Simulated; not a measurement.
ZnS with indium replacing Zn: Gradients around a point defect

Defect: indium replacing Zn, cell charge +1, 54 atoms; a supercell of ZnS (zinc blende type, F-43m) built from a COD entry, with the ions relaxed around the defect (PBE).

Space group F-43m (No. 216); a = 16.2435 Å.

```
site  Wyckoff  site symmetry       x       y       z
  In       4a           -43m  0.0000  0.0000  0.0000
 Zn2      48h            ..m  0.1692  0.0021  0.1692
 Zn5      16e            .3m  0.3339  0.8339  0.1661
 Zn9      16e            .3m  0.6669  0.6669  0.3331
Zn15      24f           2.mm  0.5000  0.6660  0.5000
 S28      16e            .3m  0.0878  0.9122  0.0878
 S29      24g           2.mm  0.2500  0.9159  0.2500
 S33      48h            ..m  0.5832  0.7496  0.4168
 S41      16e            .3m  0.4168  0.5832  0.4168
 S54       4c           -43m  0.7500  0.2500  0.7500
```

One atom of each set is listed; the run and its k-mesh use a cell of 54 atoms with edges of 11.49, 11.49, 11.49 Å.

Computed with an electronic-structure code: DFT, PBE, plane waves and PAW (field gradients read without the response of the frozen cores, which leaves them typically 4 to 6 % off), scalar-relativistic, 420 eV cutoff, Γ-centred 3×3×3 k-points, Fermi–Dirac smearing 0.01 eV, cell charge +1.

C_Q = eQV_zz/h, which is 24.18 MHz for Q = 1 b and V_zz = 10²¹ V/m²; η = (V_xx − V_yy)/V_zz.

Moments used: Q(115In) = 772.0 mb; Q(33S) = -69.40 mb; Q(67Zn) = 122.0 mb.

Question: List the sites by distance from the defect with their parameters.

Answer: The run is not spin-polarised.

```tsv
site	atoms alike	distance (Å)	to the next image (Å)	V_zz (10²¹ V/m²)	η	C_Q (MHz)
In	1	0.00	11.49	0.00	–	0
S28	4	2.47	9.58	4.50	0.00	-7.55
Zn2	12	3.89	7.60	1.93	0.09	5.68
S33	12	4.49	8.01	0.41	0.67	-0.681
Zn15	6	5.43	8.56	-0.31	0.98	-0.916
S29	6	5.90	5.90	0.39	0.00	-0.655
Zn9	4	6.63	6.63	-0.22	0.00	-0.652
Zn5	4	6.63	6.63	-0.43	0.00	-1.25
S54	1	7.03	7.03	0.00	–	0
S41	4	7.03	7.03	0.064	0.00	-0.107
```

In the pure host every site is cubic and has no gradient, so all of these come from the defect and its images.

The impurity has 4 S at 2.47 Å.

The defect repeats with the cell of 54 atoms, so it feels its images. S29, Zn9, Zn5, S54 and S41 lie about as near to a second image as to the first, so V_zz and η there (zeros too) aren't those beside a lone defect. The relaxation keeps the site symmetry -43m of the start, so the impurity can't leave its site; a start off the site could end lower. A uniform background compensates the cell's charge. Without spin–orbit coupling (the program notes it for In) the gradients can shift by some per cent, and by up to a factor of two, as the program warns. Where η is near 1 the sign of V_zz means little.

Timing: the run behind this (54 atoms in its input) needed 1.7 min on 4 threads of Intel Xeon 6975P-C (Granite Rapids), with a peak memory of 6.3 GiB. Launch command: `dft run input.yaml --threads 4 --pin off --max-ram 8192MiB --backend cpu --events-out ev --progress --plain --runs-dir out`. The machine was shared, so the time is rough. The program was a development build.
